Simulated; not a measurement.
## KAlH4: Electric field gradients

The cell is a Materials Project structure (computed, not necessarily an observed phase) whose atoms were relaxed with PBE, the cell held.

```yaml
crystal:
  lattice:
    - [8.76807, 0.00000, 0.00000]
    - [0.00000, 5.72013, 0.00000]
    - [0.00000, 0.00000, 7.27133]
  atoms:
    - { symbol: K, position: [0.82420, 0.75000, 0.83519] }
    - { symbol: K, position: [0.17580, 0.25000, 0.16481] }
    - { symbol: K, position: [0.67580, 0.25000, 0.33519] }
    - { symbol: K, position: [0.32420, 0.75000, 0.66481] }
    - { symbol: Al, position: [0.57025, 0.25000, 0.82056] }
    - { symbol: Al, position: [0.42975, 0.75000, 0.17944] }
    - { symbol: Al, position: [0.92975, 0.75000, 0.32056] }
    - { symbol: Al, position: [0.07025, 0.25000, 0.67944] }
    - { symbol: H, position: [0.92014, 0.97990, 0.18765] }
    - { symbol: H, position: [0.07986, 0.47990, 0.81235] }
    - { symbol: H, position: [0.57986, 0.02010, 0.68765] }
    - { symbol: H, position: [0.42014, 0.52010, 0.31235] }
    - { symbol: H, position: [0.07986, 0.02010, 0.81235] }
    - { symbol: H, position: [0.92014, 0.52010, 0.18765] }
    - { symbol: H, position: [0.42014, 0.97990, 0.31235] }
    - { symbol: H, position: [0.57986, 0.47990, 0.68765] }
    - { symbol: H, position: [0.71783, 0.25000, 0.95696] }
    - { symbol: H, position: [0.28217, 0.75000, 0.04304] }
    - { symbol: H, position: [0.78217, 0.75000, 0.45696] }
    - { symbol: H, position: [0.21783, 0.25000, 0.54304] }
    - { symbol: H, position: [0.08995, 0.75000, 0.43331] }
    - { symbol: H, position: [0.91005, 0.25000, 0.56669] }
    - { symbol: H, position: [0.41005, 0.25000, 0.93331] }
    - { symbol: H, position: [0.58995, 0.75000, 0.06669] }
```

Atom numbers follow the list; atoms alike are taken as one site, whose name carries the number of the first.

The numbers come from a DFT calculation (PBE, plane waves and PAW, scalar-relativistic, 420 eV cutoff, Γ-centred 3×5×4 k-points, Fermi–Dirac smearing 0.02 eV).

C_Q = eQV_zz/h, which is 24.18 MHz for Q = 1 b and V_zz = 10²¹ V/m²; η = (V_xx − V_yy)/V_zz. Directions are in the Cartesian axes of the cell vectors above, for the atom listed; none is given where the gradient is under 0.02 or η is above 0.95.

```csv
site,first atom,first shell,V_zz (10²¹ V/m²),η,"direction of V_zz (x, y, z)"
K,1,10 H at 2.66–3.14 Å,-0.60,0.64,1.00 0.00 0.08
Al,5,4 H at 1.63 Å,-0.38,0.66,1.00 0.00 0.05
H9,9,1 Al at 1.63 Å; also 3 K at 2.73–3.00 Å,0.85,0.04,-0.03 0.82 -0.58
H17,17,1 Al at 1.63 Å; also 3 K at 2.77–3.14 Å,0.87,0.03,0.77 0.00 0.63
H21,21,1 Al at 1.63 Å; also 1 K at 2.66 Å,0.99,0.00,0.86 0.00 0.52
```

At H9, H17 and H21 V_zz points along its bond to Al (within 2°) in each case.

The relaxation (3 steps) took 55 s of wall time (55 s of CPU time) and 0.67 GiB at its peak, on 1 thread of Arm Neoverse V1 (aarch64; 8 cores open to the job, memory cap 3.0 GiB, no GPU), a shared host with a load of 0.3 a core.
